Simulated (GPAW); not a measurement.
# HfS2 (P-3m1) in GPAW: further runs, part 2 of 2

GPAW 26.7.0. Earlier steps stand in the parts before.

## (3) Band structure, OLYP, spin-orbit coupling, no magnetisation

File run.py:

```python
import numpy as np
from ase.dft.bandgap import bandgap
from ase.io import read, write
from ase.units import GPa
from gpaw import GPAW, PW, setup_paths
from gpaw.spinorbit import soc_eigenstates

setup_paths.insert(0, '.')

atoms = read('HfS2.cif')

calc = GPAW(mode=PW(600),
            xc='GGA_X_OPTX+GGA_C_LYP',
            kpts={'size': (6, 6, 3), 'gamma': True},
            occupations={'name': 'fermi-dirac', 'width': 0.05},
            nbands=24,
            convergence={'density': 1e-05, 'energy': 1e-05},
            eigensolver='davidson',
            maxiter=150,
            txt='gpaw.txt')
atoms.calc = calc
energy = atoms.get_potential_energy()
forces = atoms.get_forces()
stress = atoms.get_stress()
calc.write('gs.gpw')
write('result.traj', atoms)
print(f'Energy: {energy:.6f} eV')
print('Forces (eV/A):')
print(forces.round(4))
print('Stress (GPa):', (stress / GPa).round(3))
print('Fermi level:', round(calc.get_fermi_level(), 4), 'eV')
print(f'Gap: {bandgap(calc)[0]:.4f} eV, direct: {bandgap(calc, direct=True)[0]:.4f} eV')

path = atoms.cell.bandpath('GMKGALHA,LM,KH', npoints=80, eps=1e-4)
bs_calc = calc.fixed_density(kpts=path, symmetry='off', nbands=38,
                             convergence={'bands': 'CBM+6.0', 'eigenstates': 1e-6}, txt='bands.txt')
bs = bs_calc.band_structure()
bs.write('bs.json')
print(f'Gap on the path: {bandgap(bs_calc)[0]:.4f} eV')

soc = soc_eigenstates(bs_calc, theta=0, phi=0)
np.savetxt('soc_bands.dat', soc.eigenvalues(), fmt='%.4f')
mesh = soc_eigenstates('gs.gpw', theta=0, phi=0)
np.savetxt('soc_mesh.dat', mesh.eigenvalues(), fmt='%.4f')
print('Fermi level with spin-orbit coupling:', round(mesh.fermi_level, 4), 'eV')
```

File HfS2.cif:

```cif
data_HfS2
_cell_length_a 3.63966418
_cell_length_b 3.63966418
_cell_length_c 6.05556247
_cell_angle_alpha 90.00000000
_cell_angle_beta 90.00000000
_cell_angle_gamma 120.00000000
_space_group_name_H-M_alt 'P-3m1'
_space_group_name_Hall '-P 3 2"'
_space_group_IT_number 164
loop_
_space_group_symop_operation_xyz
'x,y,z'
'-x,-y,-z'
'-y,x-y,z'
'y,-x+y,-z'
'-x+y,-x,z'
'x-y,x,-z'
'y,x,-z'
'-y,-x,z'
'x-y,-y,-z'
'-x+y,y,z'
'-x,-x+y,-z'
'x,x-y,z'
loop_
_atom_site_label
_atom_site_type_symbol
_atom_site_symmetry_multiplicity
_atom_site_Wyckoff_symbol
_atom_site_fract_x
_atom_site_fract_y
_atom_site_fract_z
_atom_site_occupancy
Hf1 Hf 1 a 0.0000000000 0.0000000000 0.0000000000 1
S1 S 2 d 0.3333333333 0.6666666667 0.2360479500 1
```

Potentials or basis: PAW data sets generated in the run's folder for this functional, pw.

Started as:

```sh
gpaw-setup -f GGA_X_OPTX+GGA_C_LYP Hf S
OMP_NUM_THREADS=1 python run.py
```

It converged, with:

| Item | Value |
| --- | --- |
| Free energy | -18.8105 eV |
| Pressure | 3.3 GPa |
| Largest force | 0.021 eV/Å |
| Band gap on the k mesh | 1.32 eV, indirect (least direct gap 2.03 eV) |
| Band gap along the path | 1.28 eV, indirect (least direct gap 2.02 eV) |

Forces in eV/Å, atoms in the order of the input:
```
Hf   0.000  0.000  0.000
S    0.000  0.000  0.021
S    0.000  0.000 -0.021
```

Stress tensor (GPa, compression positive):
```
2.90 0.00 0.00
0.00 2.90 0.00
0.00 0.00 4.12
```

Levels at the corners of the path, in eV from the valence-band top:
```tsv
point	band 21	band 22	band 23	band 24	band 25	band 26	band 27	band 28
Γ	-0.03	-0.03	0.00	0.00	2.02	2.02	2.07	2.07
M	-1.71	-1.71	-1.20	-1.20	1.41	1.41	3.93	3.93
K	-1.99	-1.99	-1.57	-1.57	2.70	2.70	3.63	3.63
Γ	-0.03	-0.03	0.00	0.00	2.02	2.02	2.07	2.07
A	-0.24	-0.24	-0.09	-0.09	2.02	2.02	2.04	2.04
L	-1.15	-1.15	-0.84	-0.84	1.28	1.28	3.94	3.94
H	-1.78	-1.78	-1.77	-1.77	2.82	2.82	3.39	3.39
A	-0.24	-0.24	-0.09	-0.09	2.02	2.02	2.04	2.04
L	-1.15	-1.15	-0.84	-0.84	1.28	1.28	3.94	3.94
M	-1.71	-1.71	-1.20	-1.20	1.41	1.41	3.93	3.93
K	-1.99	-1.99	-1.57	-1.57	2.70	2.70	3.63	3.63
H	-1.78	-1.78	-1.77	-1.77	2.82	2.82	3.39	3.39
```

Caveat: spin-orbit coupling was added after a scalar SCF, so levels and gaps hold it while energy, forces, pressure and moments don't; this program's spin-orbit splittings come out too wide for heavy elements; this functional lacks dispersion, which binds the layers, so the pressure and a relaxed spacing across them are unreliable.

## (4) Band structure, LDA+U

File run.py:

```python
from ase.dft.bandgap import bandgap
from ase.io import read, write
from ase.units import GPa
from gpaw import GPAW, PW

atoms = read('POSCAR')

calc = GPAW(mode=PW(600),
            xc='LDA',
            kpts={'size': (6, 6, 3), 'gamma': True},
            occupations={'name': 'fermi-dirac', 'width': 0.05},
            setups={'Hf': ':d,7.0'},
            nbands=24,
            convergence={'density': 1e-05, 'energy': 1e-05},
            maxiter=150,
            txt='gpaw.txt')
atoms.calc = calc
energy = atoms.get_potential_energy()
forces = atoms.get_forces()
stress = atoms.get_stress()
calc.write('gs.gpw')
write('result.traj', atoms)
print(f'Energy: {energy:.6f} eV')
print('Forces (eV/A):')
print(forces.round(4))
print('Stress (GPa):', (stress / GPa).round(3))
print('Fermi level:', round(calc.get_fermi_level(), 4), 'eV')
print(f'Gap: {bandgap(calc)[0]:.4f} eV, direct: {bandgap(calc, direct=True)[0]:.4f} eV')

path = atoms.cell.bandpath('GMKGALHA,LM,KH', npoints=80, eps=1e-4)
bs_calc = calc.fixed_density(kpts=path, symmetry='off', nbands=38,
                             convergence={'bands': 'CBM+6.0', 'eigenstates': 1e-6}, txt='bands.txt')
bs = bs_calc.band_structure()
bs.write('bs.json')
print(f'Gap on the path: {bandgap(bs_calc)[0]:.4f} eV')
```

File POSCAR:

```
HfS2
1.0
    3.6396641800      0.0000000000      0.0000000000
   -1.8198320900      3.1520416411      0.0000000000
    0.0000000000      0.0000000000      6.0555624700
Hf S
1 2
Direct
    0.0000000000      0.0000000000      0.0000000000
    0.3333333333      0.6666666667      0.2360479500
    0.6666666667      0.3333333333      0.7639520500
```

Potentials or basis: the program's PAW data sets (release 1.2.1) made for this functional, pw.

Started as:

```sh
OMP_NUM_THREADS=1 python run.py
```

The run converged. Its results:

| Quantity | Value |
| --- | --- |
| Free energy | -17.6247 eV |
| Pressure | 5.0 GPa |
| Largest force | 0.697 eV/Å |
| Band gap on the k mesh | 2.27 eV, indirect (least direct gap 3.07 eV) |
| Band gap along the path | 2.23 eV, indirect (least direct gap 3.16 eV) |

Forces on the atoms (eV/Å):
```
Hf   0.000  0.000  0.000
S    0.000  0.000  0.697
S    0.000  0.000 -0.697
```

Stress tensor (GPa, compression positive):
```
5.67 0.00 0.00
0.00 5.67 0.00
0.00 0.00 3.62
```

Levels at the corners of the path, in eV from the valence-band top:
```csv
point,band 10,band 11,band 12,band 13,band 14,band 15
Γ,-0.10,-0.10,-0.09,3.63,3.63,4.07
M,-2.13,-1.84,-1.39,2.24,5.14,5.93
K,-1.95,-1.95,-1.79,3.88,5.04,5.04
Γ,-0.10,-0.10,-0.09,3.63,3.63,4.07
A,-1.70,-0.18,-0.18,3.59,3.59,4.05
L,-2.06,-1.22,-0.97,2.23,5.28,5.40
H,-2.20,-1.62,-1.62,4.42,4.79,4.79
A,-1.70,-0.18,-0.18,3.59,3.59,4.05
L,-2.06,-1.22,-0.97,2.23,5.28,5.40
M,-2.13,-1.84,-1.39,2.24,5.14,5.93
K,-1.95,-1.95,-1.79,3.88,5.04,5.04
H,-2.20,-1.62,-1.62,4.42,4.79,4.79
```

Caveat: spin-orbit coupling is left out, which moves the levels of the heavy elements.

## (5) The runs side by side

| level | potentials or basis | spin | U | older calculator (legacy_gpaw) | band points | spin axis theta (degrees) | spin axis phi (degrees) | soc after scf | gap on the mesh (eV) | pressure (GPa) | largest force (eV/Å) |
| --- | --- | --- | --- | --- | --- | --- | --- | --- | --- | --- | --- |
| optB88-vdW | GPAW PAW data sets (gpaw-data 1.2.1), pw | SOC, no magnetisation | - | yes | 100 | 54.7 | 45 | second variation | 1.18 | - | 0.42 |
| OLYP | PAW data sets generated in the run's folder for this functional, pw | SOC, no magnetisation | - | - | 80 | 0 | 0 | second variation | 1.32 | 3.3 | 0.02 |
| LDA+U | the program's PAW data sets (release 1.2.1) made for this functional, pw | off | Hf d U = 7 eV | - | 80 | - | - | - | 2.27 | 5.0 | 0.70 |

Alike in all rows: task band structure; cell as given; k mesh 6 × 6 × 3; cutoff (eV) 600; smearing fermi-dirac 0.05 eV.

Caveats: spin-orbit coupling was added after a scalar SCF, so levels and gaps hold it while energy, forces, pressure and moments don't (some runs); this program's spin-orbit splittings come out too wide for heavy elements (some runs); the PAW data sets were made with another functional, which shifts forces and pressure a little (some runs); this functional lacks dispersion, which binds the layers, so the pressure and a relaxed spacing across them are unreliable (some runs); spin-orbit coupling is left out, which moves the levels of the heavy elements (some runs).

Total energies depend on the potentials used, so only differences within one code and one set of settings carry meaning.

## (6) How close it comes

Step 2. Against the measured gap of HfS2, 1.96 eV (indirect; quoted in “Stress-Tuned Optical Transitions in Layered 1T-MX2 (M=Hf, Zr, Sn; X=S, Se) Crystals”, 2022, pmc:9565717), the calculated 1.13 eV is off by -0.83 eV. The value is that of optB88-vdW, without temperature or zero-point motion. The cell is a database's relaxed one, not the measured one, which moves gaps too.

Step 3. Against the measured gap of HfS2, 1.96 eV (indirect; quoted in “Stress-Tuned Optical Transitions in Layered 1T-MX2 (M= Hf, Zr, Sn; X= S, Se) Crystals”, 2022, arxiv:2210.12074), the calculated 1.28 eV is off by -0.68 eV. The value is that of OLYP, without temperature or zero-point motion. The cell is a database's relaxed one, not the measured one, which moves gaps too.

Step 4. Measured gap of HfS2: 1.96 eV (indirect; quoted in “Stress-Tuned Optical Transitions in Layered 1T-MX2 (M= Hf, Zr, Sn; X= S, Se) Crystals”, 2022, arxiv:2210.12074). This calculation gives 2.23 eV (+0.27 eV). Spin-orbit coupling on Hf is left out. The value is that of LDA+U, without temperature or zero-point motion. The cell is a database's relaxed one, not the measured one, which moves gaps too.
